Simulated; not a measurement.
# VRu: phonons across the zone

Theory: DFT PBE, scalar-relativistic, plane waves, PAW. Plane waves to 420 eV; Γ-centred k mesh 16×16×16; Fermi-Dirac smearing of 0.15 eV. No spin polarisation. Phonons by linear response, acoustic sum rule imposed.

The cell, relaxed at this level:
```
V Ru
1.0
     3.00872    0.00000    0.00000
     0.00000    3.00872    0.00000
     0.00000    0.00000    3.00876
V Ru
1 1
Direct
  0.50000 0.50000 0.50000
  0.00000 0.00000 0.00000
```

In a metal, frequencies and elastic constants depend on the k mesh and the smearing, soft modes and shear constants most. Some empty bands missed the eigensolver's threshold.

Force constants from linear response on a 4×4×4 q mesh.

Q: Is the structure dynamically stable on the q mesh?

A: Yes, on this mesh: no mode is imaginary.

Q: Give the frequencies (cm⁻¹) at the points of high symmetry.

A:
| point | q | frequencies |
| --- | --- | --- |
| X | 0.000 0.500 0.000 | 113 113 165 187 187 256 |
| M | 0.500 0.500 0.000 | 67 67 90 142 256 256 |
| R | 0.500 0.500 0.500 | 182 182 182 207 207 207 |

The PBE phonon run behind this took 47 min on 2 threads (processor not recorded). The program was a development build.
